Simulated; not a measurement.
# TlF: one crystal by all-electron and frozen-core methods

Does the method matter for TlF? The same cell, functional and mesh are run with full-potential LAPW, frozen-core PAW and datasets made for this crystal.

Program: an electronic-structure code. Level of theory: DFT PBE, scalar-relativistic. These are calculated values, not measurements.

**1. The structure to begin with**

The structure is tetragonal, space group I4/mmm (No. 139). Conventional cell: a = 3.771 Å, b = 3.771 Å, c = 6.115 Å, α = 90.00°, β = 90.00°, γ = 90.00°. Tl (site symmetry 4/mmm) has 6 F at 2.67 to 3.06 Å as nearest neighbours. F (site symmetry 4/mmm) has 6 Tl at 2.67 to 3.06 Å as nearest neighbours.

As a file:

```
Tl F
1.0
    -1.88550    1.88550    3.05750
     1.88550   -1.88550    3.05750
     1.88550    1.88550   -3.05750
Tl F
1 1
Cartesian
  0.0000 0.0000 0.0000
  0.0000 0.0000 3.0575
```

The structure is an experimental refinement, used without relaxation.

Atoms are numbered in the order of the input: Tl1, F2.

**2. Full-potential LAPW**

input.yaml

```yaml
crystal:
  lattice:
    - [-1.8855, 1.8855, 3.0575]
    - [1.8855, -1.8855, 3.0575]
    - [1.8855, 1.8855, -3.0575]
  atoms:
    - { symbol: Tl, position: [0.0, 0.0, 0.0] }
    - { symbol: F, position: [0.5, 0.5, 0.0] }
kpoints:
  mp_grid: { grid: [10, 10, 10] }
  band_path:
    path:
      - [0.0, 0.0, 0.0]
      - [0.0, 0.0, 0.5]
      - [0.25, 0.25, 0.25]
      - [0.0, 0.5, 0.0]
      - [0.0, 0.0, 0.0]
      - [0.5, 0.5, -0.5]
      - [0.3450736464, 0.6549263536, -0.3450736464]
      - [-0.3450736464, 0.3450736464, 0.3450736464]
      - [0.0, 0.0, 0.0]
    npoints: 14
scf:
  occupations: { method: fermi_dirac, width: 0.02 }
hamiltonian:
  xc: pbe
  pseudopotentials: { kind: all_electron, lapw: { basis_error: 0.00025 } }
output:
  forces: true
  stress: true
  eigenvalues: true
  populations: true
  dos: { projected: true, de: 0.2, e_range: [-14, 8] }
```

Run with:

```
$ dft run input.yaml --threads 1 --pin off --max-ram 2048MiB --backend cpu --events-out ev --progress --plain --runs-dir out
```

**3. Frozen-core PAW**

input.yaml, as its differences from that of step 2:

```diff
@@ -26,3 +26,3 @@
   xc: pbe
-  pseudopotentials: { kind: all_electron, lapw: { basis_error: 0.00025 } }
+  pseudopotentials: { kind: paw }
 output:
@@ -31,3 +31,9 @@
   eigenvalues: true
+  efg: { contact_densities: true }
   populations: true
+  bader: true
   dos: { projected: true, de: 0.2, e_range: [-14, 8] }
+  write_density: true
+  write_potential: true
+  elf: true
+  volumetric_format: npy
```

**4. Datasets made for this crystal**

input.yaml, as its differences from that of step 3:

```diff
@@ -21,3 +21,3 @@
       - [0.0, 0.0, 0.0]
-    npoints: 14
+    npoints: 8
 scf:
@@ -26,3 +26,3 @@
   xc: pbe
-  pseudopotentials: { kind: paw }
+  pseudopotentials: { kind: all_electron, datasets: crystal }
 output:
@@ -32,8 +32 @@
   efg: { contact_densities: true }
-  populations: true
-  bader: true
-  dos: { projected: true, de: 0.2, e_range: [-14, 8] }
-  write_density: true
-  write_potential: true
-  elf: true
-  volumetric_format: npy
```

(Steps that only read results are left out.)

**Question.** What will these runs give? Wanted: pressure; gap; Bader charges; highest ELF.

As calculated:

```
           quantity                                           value
           pressure  LAPW 3.41, PAW 3.42, crystal datasets 3.41 GPa
         gap (LAPW)                            1.97 eV, direct at N
Bader charges (PAW)                           Tl1 +0.80, F2 -0.80 e
  highest ELF (PAW)                             0.81, 0.57 Å from F
```

In words: The pressure of 3.4 GPa pushes the cell to expand, with the atoms held in place. The gap is 1.97 eV, direct at N. Spin-orbit coupling is left out, though the cell holds Tl; it can shift such gaps by tenths of an eV. The top eV of the valence band is mostly F 2p (54 % of the projected weight). The projection holds only the free atom's occupied shells (Tl 6s, Tl 6p, Tl 5d, F 2p in this range). The field gradient at Tl1, the largest by crystal datasets, is 14.87 by PAW and 15.39 by crystal datasets (10²¹ V/m²), within 5 %. No spin–orbit coupling: at heavy atoms the gradients can be off by tens of per cent for that reason. In pressure, PAW differs from LAPW by +0.01 GPa and less than 0.01 eV in the gap. The price, with the outputs that each input asks for: 27 s for LAPW against 13 s for PAW, about 2 to one.

These are semilocal Kohn-Sham gaps, which aren't the measured quantity. Such gaps usually fall short of the measured ones; spin-orbit coupling, left out here, narrows gaps with Tl, so the two errors partly cancel.

Cost: 3 timed runs behind this (inputs of 2 atoms) took 13 to 27 s of wall time each, on one thread of Intel Xeon 6975P-C (Granite Rapids). The hosts were shared, and the program was a development build.
